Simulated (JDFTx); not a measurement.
# PbI2 (P-3m1) in JDFTx: band structure with LDA

Aim: the band structure of PbI2 with LDA.

All numbers are computed with JDFTx 1.7.0 (patched build); they aren't measurements. Logs are shortened: lines on timing, memory, paths and dates and some standing lists are left out, and cuts for length are marked. The log counts tension as positive stress, the text compression.

## Step 1: The structure

The structure is trigonal, space group P-3m1 (No. 164). Conventional cell: a = 4.555 Å, b = 4.555 Å, c = 6.977 Å, α = 90.00°, β = 90.00°, γ = 120.00°. Around Pb (site symmetry -3m) lie 6 I at 3.21 Å. I (site symmetry 3m) is surrounded by 3 Pb at 3.21 Å.

## Step 2: Band structure, LDA

bands.in

```
lattice Hexagonal 8.6077024977 13.1846191715
coords-type Lattice
ion Pb     0.0000000000     0.0000000000     0.0000000000 1
ion I      0.6666666667     0.3333333333     0.7350000000 1
ion I      0.3333333333     0.6666666667     0.2650000000 1

ion-species pseudo/Pb.upf
ion-species pseudo/I.upf
elec-cutoff 35 280
elec-ex-corr lda-PW
elec-smearing Fermi 0.0018374661
elec-n-bands 21
electronic-minimize nIterations 30 energyDiffThreshold 1e-06
davidson-band-ratio 1.3
forces-output-coords Cartesian
include path.kpoints
symmetries none
fix-electron-density run.$VAR

dump-name bands.$VAR
dump End Ecomponents EigStats BandEigs Kpoints Forces
```

path.kpoints

```
kpoint +0.0000000000 +0.0000000000 +0.0000000000 0.020000000000
kpoint +0.0833333333 +0.0000000000 +0.0000000000 0.020000000000
kpoint +0.1666666667 +0.0000000000 +0.0000000000 0.020000000000
kpoint +0.2500000000 +0.0000000000 +0.0000000000 0.020000000000
kpoint +0.3333333333 +0.0000000000 +0.0000000000 0.020000000000
kpoint +0.4166666667 +0.0000000000 +0.0000000000 0.020000000000
kpoint +0.5000000000 +0.0000000000 +0.0000000000 0.020000000000
kpoint +0.4444444444 +0.1111111111 +0.0000000000 0.020000000000
kpoint +0.3888888889 +0.2222222222 +0.0000000000 0.020000000000
kpoint +0.3333333333 +0.3333333333 +0.0000000000 0.020000000000
kpoint +0.2857142857 +0.2857142857 +0.0000000000 0.020000000000
kpoint +0.2380952381 +0.2380952381 +0.0000000000 0.020000000000
kpoint +0.1904761905 +0.1904761905 +0.0000000000 0.020000000000
kpoint +0.1428571429 +0.1428571429 +0.0000000000 0.020000000000
kpoint +0.0952380952 +0.0952380952 +0.0000000000 0.020000000000
kpoint +0.0476190476 +0.0476190476 +0.0000000000 0.020000000000
kpoint +0.0000000000 +0.0000000000 +0.0000000000 0.020000000000
kpoint +0.0000000000 +0.0000000000 +0.1666666667 0.020000000000
kpoint +0.0000000000 +0.0000000000 +0.3333333333 0.020000000000
kpoint +0.0000000000 +0.0000000000 +0.5000000000 0.020000000000
kpoint +0.0714285714 +0.0000000000 +0.5000000000 0.020000000000
kpoint +0.1428571429 +0.0000000000 +0.5000000000 0.020000000000
kpoint +0.2142857143 +0.0000000000 +0.5000000000 0.020000000000
kpoint +0.2857142857 +0.0000000000 +0.5000000000 0.020000000000
kpoint +0.3571428571 +0.0000000000 +0.5000000000 0.020000000000
kpoint +0.4285714286 +0.0000000000 +0.5000000000 0.020000000000
kpoint +0.5000000000 +0.0000000000 +0.5000000000 0.020000000000
kpoint +0.4583333333 +0.0833333333 +0.5000000000 0.020000000000
kpoint +0.4166666667 +0.1666666667 +0.5000000000 0.020000000000
kpoint +0.3750000000 +0.2500000000 +0.5000000000 0.020000000000
kpoint +0.3333333333 +0.3333333333 +0.5000000000 0.020000000000
kpoint +0.2962962963 +0.2962962963 +0.5000000000 0.020000000000
kpoint +0.2592592593 +0.2592592593 +0.5000000000 0.020000000000
kpoint +0.2222222222 +0.2222222222 +0.5000000000 0.020000000000
kpoint +0.1851851852 +0.1851851852 +0.5000000000 0.020000000000
kpoint +0.1481481481 +0.1481481481 +0.5000000000 0.020000000000
kpoint +0.1111111111 +0.1111111111 +0.5000000000 0.020000000000
kpoint +0.0740740741 +0.0740740741 +0.5000000000 0.020000000000
kpoint +0.0370370370 +0.0370370370 +0.5000000000 0.020000000000
kpoint +0.0000000000 +0.0000000000 +0.5000000000 0.020000000000
kpoint +0.5000000000 +0.0000000000 +0.5000000000 0.020000000000
kpoint +0.5000000000 +0.0000000000 +0.3750000000 0.020000000000
kpoint +0.5000000000 +0.0000000000 +0.2500000000 0.020000000000
kpoint +0.5000000000 +0.0000000000 +0.1250000000 0.020000000000
kpoint +0.5000000000 +0.0000000000 +0.0000000000 0.020000000000
kpoint +0.3333333333 +0.3333333333 +0.0000000000 0.020000000000
kpoint +0.3333333333 +0.3333333333 +0.1250000000 0.020000000000
kpoint +0.3333333333 +0.3333333333 +0.2500000000 0.020000000000
kpoint +0.3333333333 +0.3333333333 +0.3750000000 0.020000000000
kpoint +0.3333333333 +0.3333333333 +0.5000000000 0.020000000000
```

Potentials or basis: PseudoDojo-SR-LDA-0.4.1-standard with smoothed tails.

The run is started by

```console
$ jdftx -c 1 -i bands.in -o bands.out
```

What it wrote:

```text
*************** JDFTx 1.7.0 (patched build) ***************

Input parsed successfully to the following command list (including defaults):

basis kpoint-dependent
coords-type Lattice
core-overlap-check vector
coulomb-interaction Periodic
davidson-band-ratio 1.3
dump End Forces BandEigs EigStats Ecomponents Kpoints
dump-name bands.$VAR
elec-cutoff 35 280
elec-eigen-algo Davidson
elec-ex-corr lda-PW
elec-n-bands 21 1
elec-smearing Fermi 0.00183747
electronic-minimize  \
	dirUpdateScheme      FletcherReeves \
	linminMethod         DirUpdateRecommended \
	nIterations          30 \
	history              15 \
	knormThreshold       0 \
	maxThreshold         no \
	energyDiffThreshold  1e-06 \
	nEnergyDiff          2 \
	convergeAll          no \
	alphaTstart          1 \
	alphaTmin            1e-10 \
	updateTestStepSize   yes \
	alphaTreduceFactor   0.1 \
	alphaTincreaseFactor 3 \
	nAlphaAdjustMax      3 \
	wolfeEnergy          0.0001 \
	wolfeGradient        0.9 \
	abortOnFailedStep    no \
	fdTest               no
exchange-regularization WignerSeitzTruncated
fix-electron-density run.$VAR
fluid None
fluid-ex-corr lda-TF lda-PZ
fluid-gummel-loop 10 1.000000e-05
fluid-minimize  \
	dirUpdateScheme      PolakRibiere \
	linminMethod         DirUpdateRecommended \
	nIterations          100 \
	history              15 \
	knormThreshold       0 \
	maxThreshold         no \
	energyDiffThreshold  0 \
	nEnergyDiff          2 \
	convergeAll          no \
	alphaTstart          1 \
	alphaTmin            1e-10 \
	updateTestStepSize   yes \
	alphaTreduceFactor   0.1 \
	alphaTincreaseFactor 3 \
	nAlphaAdjustMax      3 \
	wolfeEnergy          0.0001 \
	wolfeGradient        0.9 \
	abortOnFailedStep    no \
	fdTest               no
fluid-solvent H2O 55.338 ScalarEOS \
	epsBulk 78.4 \
	pMol 0.92466 \
	epsInf 1.77 \
	Pvap 1.06736e-10 \
	sigmaBulk 4.62e-05 \
	Rvdw 2.61727 \
	Res 1.42 \
	tauNuc 343133 \
	poleEl 15 7 1
forces-output-coords Cartesian
ion Pb   0.000000000000000   0.000000000000000   0.000000000000000 1
ion I   0.666666666700000   0.333333333300000   0.735000000000000 1
ion I   0.333333333300000   0.666666666700000   0.265000000000000 1
ion-species pseudo/Pb.upf
ion-species pseudo/I.upf
ion-width 0
ionic-minimize  \
	dirUpdateScheme      L-BFGS \
	linminMethod         DirUpdateRecommended \
	nIterations          0 \
	history              15 \
	knormThreshold       0.0001 \
	maxThreshold         no \
	energyDiffThreshold  1e-06 \
	nEnergyDiff          2 \
	convergeAll          no \
	alphaTstart          1 \
	alphaTmin            1e-10 \
	updateTestStepSize   yes \
	alphaTreduceFactor   0.1 \
	alphaTincreaseFactor 3 \
	nAlphaAdjustMax      3 \
	wolfeEnergy          0.0001 \
	wolfeGradient        0.9 \
	abortOnFailedStep    no \
	fdTest               no
kpoint   0.000000000000   0.000000000000   0.000000000000  0.02000000000000
kpoint   0.083333333300   0.000000000000   0.000000000000  0.02000000000000
kpoint   0.166666666700   0.000000000000   0.000000000000  0.02000000000000
kpoint   0.250000000000   0.000000000000   0.000000000000  0.02000000000000
kpoint   0.333333333300   0.000000000000   0.000000000000  0.02000000000000
kpoint   0.416666666700   0.000000000000   0.000000000000  0.02000000000000
[... 42 lines left out ...]
kpoint   0.333333333300   0.333333333300   0.375000000000  0.02000000000000
kpoint   0.333333333300   0.333333333300   0.500000000000  0.02000000000000
kpoint-folding 1 1 1
latt-move-scale 1 1 1
latt-scale 1 1 1
lattice Hexagonal 8.6077 13.1846
lattice-minimize  \
	dirUpdateScheme      L-BFGS \
	linminMethod         DirUpdateRecommended \
	nIterations          0 \
	history              15 \
	knormThreshold       0 \
	maxThreshold         no \
	energyDiffThreshold  1e-06 \
	nEnergyDiff          2 \
	convergeAll          no \
	alphaTstart          1 \
	alphaTmin            1e-10 \
	updateTestStepSize   yes \
	alphaTreduceFactor   0.1 \
	alphaTincreaseFactor 3 \
	nAlphaAdjustMax      3 \
	wolfeEnergy          0.0001 \
	wolfeGradient        0.9 \
	abortOnFailedStep    no \
	fdTest               no
lcao-params -1 1e-06 0.00183747
pcm-variant GLSSA13
perturb-minimize  \
	nIterations            0 \
	algorithm              MINRES \
	residualTol            0.0001 \
	residualDiffThreshold  0.0001 \
	CGBypass               no \
	recomputeResidual      no
spintype no-spin
subspace-rotation-factor 1 yes
symmetries none
symmetry-threshold 0.0001

Applied RMS atom displacement 0 bohrs to make symmetries exact.

---------- Initializing the Grid ----------
R =
[       8.6077     -4.30385            0  ]
[            0      7.45449            0  ]
[            0            0      13.1846  ]
unit cell volume = 846.005
G =
[   0.729949   0.421436         -0  ]
[          0   0.842873          0  ]
[          0         -0   0.476554  ]
Minimum fftbox size, Smin = [  68  68  100  ]
Chosen fftbox size, S = [  70  70  100  ]

---------- Initializing tighter grid for wavefunction operations ----------
R =
[       8.6077     -4.30385            0  ]
[            0      7.45449            0  ]
[            0            0      13.1846  ]
unit cell volume = 846.005
G =
[   0.729949   0.421436         -0  ]
[          0   0.842873          0  ]
[          0         -0   0.476554  ]
Minimum fftbox size, Smin = [  48  48  72  ]
Chosen fftbox size, S = [  48  48  72  ]

---------- Exchange Correlation functional ----------
Initalized Slater LDA exchange.
Initalized Perdew-Wang LDA correlation.

---------- Setting up pseudopotentials ----------
Width of ionic core gaussian charges (only for fluid interactions / plotting) set to 0

Reading pseudopotential file 'pseudo/Pb.upf':
  'Pb' pseudopotential, 'SLA  PW   NOGX NOGC' functional
  Generated using ONCVPSP code by D. R. Hamann
  14 valence electrons, 3 orbitals, 6 projectors, 1001 radial grid points, with lMax = 2
    5D    l: 2   occupation: 10.0   eigenvalue: -0.782505
    6S    l: 0   occupation:  2.0   eigenvalue: -0.452800
    6P    l: 1   occupation:  2.0   eigenvalue: -0.136146
  Core radius for overlap checks: 2.30 bohrs.

Reading pseudopotential file 'pseudo/I.upf':
  'I' pseudopotential, 'SLA  PW   NOGX NOGC' functional
  Generated using ONCVPSP code by D. R. Hamann
  7 valence electrons, 2 orbitals, 6 projectors, 1001 radial grid points, with lMax = 2
    5S    l: 0   occupation:  2.0   eigenvalue: -0.648701
    5P    l: 1   occupation:  5.0   eigenvalue: -0.266021
  Core radius for overlap checks: 2.24 bohrs.

Initialized 2 species with 3 total atoms.

Folded 50 k-points by 1x1x1 to 50 k-points.

---------- Setting up k-points, bands, fillings ----------
No reducable k-points.
Computing the number of bands and number of electrons
Calculating initial fillings.
nElectrons:  28.000000   nBands: 21   nStates: 50

----- Setting up reduced wavefunction bases (one per k-point) -----
average nbasis = 8365.200 , ideal nbasis = 8366.981

---------- Setting up ewald sum ----------
Optimum gaussian width for ewald sums = 3.141816 bohr.
Real space sum over 1089 unit cells with max indices [  5  5  4  ]
Reciprocal space sum over 2873 terms with max indices [  6  6  8  ]

---------- Allocating electronic variables ----------
Reading n from file 'run.n' ... done
Initializing wave functions:  linear combination of atomic orbitals
Note: number of bands (21) exceeds available atomic orbitals (17)

----------- Band structure minimization -------------
Minimization will be done independently for each quantum number.

---- Minimization of quantum number:     0  [ +0.0000000 +0.0000000 +0.0000000 ]  0.040000000 ----
BandDavidson: Iter:   0  Eband: +0.036009910850131
BandDavidson: Iter:   1  Eband: +0.003903528721281  dEband: -3.210638e-02
BandDavidson: Iter:   2  Eband: -0.000983668500253  dEband: -4.887197e-03
BandDavidson: Iter:   3  Eband: -0.002193954536263  dEband: -1.210286e-03
[... 709 lines of inner loops ...]
BandDavidson: Iter:   9  Eband: -0.005051133735915  dEband: -1.437497e-06
BandDavidson: Iter:  10  Eband: -0.005051734586616  dEband: -6.008507e-07
BandDavidson: Converged (dEband<1.000000e-06)
	FillingsUpdate:  mu: +0.171766811  nElectrons: 28.000000

Dumping 'bands.eigStats' ...
	eMin: -0.455659 at state 40 ( [ +0.500000 +0.000000 +0.500000 ] spin 0 )
	HOMO: +0.133782 at state 19 ( [ +0.000000 +0.000000 +0.500000 ] spin 0 )
	mu  : +0.171767
	LUMO: +0.208791 at state 19 ( [ +0.000000 +0.000000 +0.500000 ] spin 0 )
	eMax: +0.492902 at state 6 ( [ +0.500000 +0.000000 +0.000000 ] spin 0 )
	HOMO-LUMO gap: +0.075009
	Optical gap  : +0.075009 at state 19 ( [ +0.000000 +0.000000 +0.500000 ] spin 0 )
Done!
[note: mu, HOMO and LUMO in a band run belong to the points of the path alone and aren't those of the crystal]
```

It took 1.8 min on 1 thread of Arm Neoverse V1, shared host; peak memory 0.23 GiB.

Results:

```
Band gap along the path : 2.04 eV, direct
```

Levels at the corners of the path, in eV from the valence-band top:
```
point  band 12  band 13  band 14  band 15  band 16  band 17
    Γ    -0.90    -0.90    -0.69     2.32     3.27     3.27
    M    -1.59    -0.74    -0.37     2.72     3.62     4.67
    K    -1.62    -1.62    -0.72     4.22     4.22     4.51
    Γ    -0.90    -0.90    -0.69     2.32     3.27     3.27
    A    -0.72    -0.72     0.00     2.04     3.08     3.08
    L    -1.36    -1.12    -0.65     3.11     3.64     4.09
    H    -0.74    -0.74    -0.08     3.25     3.25     4.08
    A    -0.72    -0.72     0.00     2.04     3.08     3.08
    L    -1.36    -1.12    -0.65     3.11     3.64     4.09
    M    -1.59    -0.74    -0.37     2.72     3.62     4.67
    K    -1.62    -1.62    -0.72     4.22     4.22     4.51
    H    -0.74    -0.74    -0.08     3.25     3.25     4.08
```

Caveat: spin-orbit coupling is left out, which moves the levels of the heavy elements.
